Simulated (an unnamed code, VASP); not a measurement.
GaAs: VASP beside the unnamed code

The input INCAR:

```
PREC = Accurate
ENCUT = 520
EDIFF = 1E-6
ISMEAR = 0
SIGMA = 0.02
LREAL = F
LASPH = T
NELM = 100
ALGO = Fast
ISIF = 2
LWAVE = F
LCHARG = T
GGA = PE
LELF = T
LVHAR = T
NBANDS = 26
```

The input KPOINTS:

```
regular mesh
0
Gamma
  12 12 6
```

The input POSCAR:

```
GaAs
1.0
    3.9884637499      0.0000000000      0.0000000000
   -1.9942318749      3.4541109295      0.0000000000
    0.0000000000      0.0000000000      6.7108214209
Ga As
2 2
Direct
    0.3333333333      0.6666666667      1.0013240699
    0.6666666667      0.3333333333      0.5013240699
    0.3333333333      0.6666666667      0.3726759301
    0.6666666667      0.3333333333      0.8726759301
```

Input for the unnamed code:

```yaml
crystal:
  lattice:
    - [3.9884637499, 0.0, 0.0]
    - [-1.9942318749, 3.4541109295, 0.0]
    - [0.0, 0.0, 6.7108214209]
  atoms:
    - { symbol: Ga, position: [0.3333333333, 0.6666666667, 1.0013240699] }
    - { symbol: Ga, position: [0.6666666667, 0.3333333333, 0.5013240699] }
    - { symbol: As, position: [0.3333333333, 0.6666666667, 0.3726759301] }
    - { symbol: As, position: [0.6666666667, 0.3333333333, 0.8726759301] }
basis:
  ecutwfc: 420
kpoints:
  mp_grid: { grid: [12, 12, 6] }
  band_path: { path: [VBM, CBM], npoints: 2 }
hamiltonian:
  xc: pbe
scf:
  occupations: { method: gaussian, width: 0.02 }
output:
  forces: true
  stress: true
  eigenvalues: true
checkpoint:
  read: start.run
  write: ck
  compress: false
  write_wavefunctions: false
  write_every: 100000
```

Alike in both runs: task single point; functional PBE; k mesh 12 × 12 × 6; occupations gaussian, width 0.02 eV; no spin polarisation.

|  | VASP | unnamed code |
| --- | --- | --- |
| version | VASP 6.6.1 | unnamed code |
| potentials or method | VASP PAW PBE potentials, release 64 (Ga_d, As) | scalar-relativistic, plane waves, PAW |
| plane-wave cutoff (eV) | 520 | 420 |
| valence electrons in the cell | 36 | 56 |

```csv
,VASP,unnamed code,unnamed code less VASP
gap on the k mesh at the Fermi level (eV),0.27,0.27,-0.002
least direct gap on the mesh (eV),0.27,0.27,-0.002
pressure (GPa),1.8,1.6,-0.20
largest component of the traceless stress (GPa),1.61,1.61,+0.001
```

With one functional, cell and mesh, what is left measures potentials, basis and numerics. The two sets of potentials don't hold the same shells in valence.

Expect the measured gap to be larger: semilocal functionals such as PBE lack the derivative discontinuity.

Time and hardware:

- unnamed code: 28 s of wall time on 1 thread of an Intel Xeon Platinum 8488C (Sapphire Rapids), started by `dft run input.yaml --threads 1 --pin off --max-ram 2560MiB --backend cpu --events-out ev --progress --plain --runs-dir out`.

Each time is that of a single run on a shared host, so it is rough. A run may also have computed things that aren't shown. The unnamed code was a development build. These times show the scale of the cost.
